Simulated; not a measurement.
A run of the program is set up as follows.

Contents of input:

```
crystal:
  lattice:
    - [1.370260657, 0.7911203592, 4.4762400203]
    - [-1.370260657, 0.7911203592, 4.4762400203]
    - [0.0, -1.5822407183, 4.4762400203]
  atoms:
    - { symbol: Pt, position: [0.0, 0.0, 0.0] }
    - { symbol: Rh, position: [0.5, 0.5, 0.5] }
hamiltonian:
  xc: b3lyp
  pseudopotentials: { kind: paw }
kpoints:
  mp_grid: { grid: [6, 6, 6] }
scf:
  occupations: { method: fermi_dirac, width: 0.05 }
output:
  forces: true
  stress: true
  eigenvalues: true
  write_density: true
  write_potential: true
  elf: true
  volumetric_format: npy
```

Q: What does it give for the pressure?

A: 9.0 GPa.

Q: What does it give for the band gap on the k mesh?

A: None (metal or under the smearing width).

Stress tensor (GPa, compression positive):
```
9.56 0.00 0.00
0.00 9.56 0.00
0.00 0.00 7.74
```

Caveat: the k mesh is coarse (spacing up to 0.45 Å⁻¹), so the values aren't converged, least of all with exact exchange; the PAW data sets come from PBE, with cores solved anew for the run's functional, which leaves a small shift of forces and pressure; the thresholds are loose for stress. Spin-orbit coupling is left out, which matters for the levels of Pt.

The B3LYP single point behind this (2 atoms in its input) took 27 s of wall time on one NVIDIA H100 GPU, with 2 threads of AMD EPYC 7R13 (Zen 3). The host was shared with other jobs. The program was a development build.
